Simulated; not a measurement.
Write the native input for the program that does the following.

| Quantity | Value |
| --- | --- |
| Task | single point |
| Functional | PBEsol |
| Potentials or basis | built-in PAW |
| Cutoff | 420 eV (not typed: the program's choice for these potentials) |
| k mesh | 10 × 10 × 2 |
| Occupations | fermi-dirac, width 0.05 eV |
| Spin | no spin polarisation |

Ti2GeC:

```
Ge Ti C
1.0
     3.08729    0.00000    0.00000
    -1.54365    2.67367    0.00000
     0.00000    0.00000   12.91561
Ge Ti C
2 4 2
Direct
  0.33184 0.67885 0.75106
  0.68899 0.33926 0.24653
  0.66073 0.31903 0.91003
  0.32393 0.66132 0.08874
  0.34005 0.68681 0.40872
  0.67229 0.33956 0.59206
  0.99870 0.00057 0.00007
  0.99804 0.99660 0.50040
```

The cell is a database's computed one.

The cell isn't the ideal one: atoms moved at random, drawn with an rms of 0.05 Å.

These files were run (other wordings do the same):

input.yaml

```yaml
crystal:
  lattice:
    - [3.0872933698, 0.0, 0.0]
    - [-1.5436466849, 2.6736744872, 0.0]
    - [0.0, 0.0, 12.91561085]
  atoms:
    - { symbol: Ge, position: [0.331844, 0.678845, 0.751063] }
    - { symbol: Ge, position: [0.68899, 0.339262, 0.246533] }
    - { symbol: Ti, position: [0.660734, 0.319032, 0.910034] }
    - { symbol: Ti, position: [0.323925, 0.661324, 0.088738] }
    - { symbol: Ti, position: [0.340046, 0.686813, 0.40872] }
    - { symbol: Ti, position: [0.672288, 0.339563, 0.592063] }
    - { symbol: C, position: [-0.001298, 0.000575, 7.3e-05] }
    - { symbol: C, position: [-0.001963, -0.003404, 0.500402] }
hamiltonian:
  xc: pbesol
  pseudopotentials: { kind: paw }
kpoints:
  mp_grid: { grid: [10, 10, 2] }
scf:
  occupations: { method: fermi_dirac, width: 0.05 }
output:
  forces: true
  stress: true
  eigenvalues: true
```

Potentials or basis: built-in PAW.

Run with:

```sh
$ dft run input.yaml --threads 4 --pin off --max-ram 11264MiB --backend cpu --events-out ev --progress --plain --runs-dir out
```

Results of the run:

```
Pressure               : -4.7 GPa
Largest force          : 0.886 eV/Å
Band gap on the k mesh : none (metal or under the smearing width)
```

Caveat: the PAW data sets come from PBE, with cores solved anew for the run's functional, which leaves a small shift of forces and pressure.

Wall time 12 s on 4 threads of AMD EPYC 7R43 64-Core Processor (Zen 3) (shared host), peak memory 0.76 GiB.
